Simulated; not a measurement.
## A series in volume scale on Al₂O₃

Results calculated with an electronic-structure code, not measured. Free energy against uniform scaling of the volume at fixed shape and fractions; periodic cell, basis, potentials, k mesh and filling as listed.

The cell before it is scaled or strained (space group R3m, No. 160):
```
Al2O3
1.0
      1.5008     0.8665     5.7667
     -1.5008     0.8665     5.7667
      0.0000    -1.7330     5.7667
Al O
2 3
Direct
  0.80706 0.80706 0.80706
  0.30674 0.30674 0.30674
  0.97183 0.97183 0.97183
  0.41788 0.41788 0.41788
  0.19349 0.19349 0.19349
```

Settings of every row: functional PBEsol; dispersion none; potentials PAW; wave cutoff 550 eV; density cutoff 2200 eV; k mesh 8x8x8; k shift 0x0x0; occupations fermi dirac; smearing width 0.01 eV; spin none.

Limits: the cell comes from a prototype or a list of computed structures and needn't be the stable phase.

| row | volume scale | V (Å³/atom) | energy above lowest point (meV/atom) | pressure (GPa) |
| --- | --- | --- | --- | --- |
| 1 | 0.94 | 8.459 | 35.1 | 18.89 |
| 2 | 0.96 | 8.639 | 17.3 | 12.89 |
| 3 | 0.98 | 8.819 | ? | ? |
| 4 | 1 | 8.999 | 0.3 | 2.54 |
| 5 | 1.02 | 9.179 | 0 | -1.92 |
| 6 | 1.04 | 9.359 | 4.5 | -5.96 |
| 7 | 1.06 | 9.539 | 13.2 | -9.62 |

Question: what energy above lowest point and pressure should row 3 give?

Worked fit of energy above lowest point. Take u = (V_r/V)^(2/3) − 1 with V_r = 9.089 Å³ an atom, which is twice the finite (Eulerian) strain; such expansions in the strain, on which the Birch-Murnaghan equation of state is built, carry the rest volume and the bulk modulus. The shown rows have u = 0.04905, 0.03443, 0.00666, -0.00655, -0.01933, -0.0317. Least squares give energy above lowest point = −0.46 + 22.4 × u + 14325 × u² meV/atom; a straight line predicts inner rows, each left out in turn, worse (root mean square 9 against 0.038 meV/atom). All shown rows lie on it to the printed digit. Its lowest point lies at u = -0.0008, or V = 9.1 Å³ an atom, and the curvature there gives the bulk modulus at fixed shape and fractions, B = (4/9)(1 + u)² E″(u)/V = 224 GPa. Letting shape and atoms relax would as a rule lower it, by much in layered, chain or molecular crystals. The withheld row has u = 0.02031, so the fit gives −0.46 + 22.4 × (0.02031) + 14325 × (0.02031)² = 5.9 meV/atom.

The calculation gave 5.9 meV/atom. The fit meets it to the printed digit.

Worked fit of pressure. Take u = (V_r/V)^(2/3) − 1 with V_r = 9.089 Å³ an atom, which is twice the finite (Eulerian) strain; such expansions in the strain, on which the Birch-Murnaghan equation of state is built, carry the rest volume and the bulk modulus. The shown rows have u = 0.04905, 0.03443, 0.00666, -0.00655, -0.01933, -0.0317. Least squares give pressure = 0.255 + 337.48 × u + 837.3 × u² + 569 × u³ GPa; a parabola predicts inner rows, each left out in turn, worse (root mean square 0.011 against 0.00037 GPa). All shown rows lie on it to the printed digit. The pressure vanishes at u = -0.0008, or V = 9.099 Å³ an atom, and there the bulk modulus at fixed shape and fractions is B = −V dP/dV = (2/3)(1 + u) dP/du = 224 GPa. Letting shape and atoms relax would as a rule lower it, by much in layered, chain or molecular crystals. The withheld row has u = 0.02031, so the fit gives 0.255 + 337.48 × (0.02031) + 837.3 × (0.02031)² + 569 × (0.02031)³ = 7.46 GPa.

The calculation gave 7.46 GPa. The fit meets it to the printed digit.

Run times: 7 timed runs behind this (inputs of 5 atoms) took 5.5 to 6.3 s of wall time each (median 5.7 s), on one thread of Arm Neoverse V2. The hosts were shared with other jobs. The program was a development build.
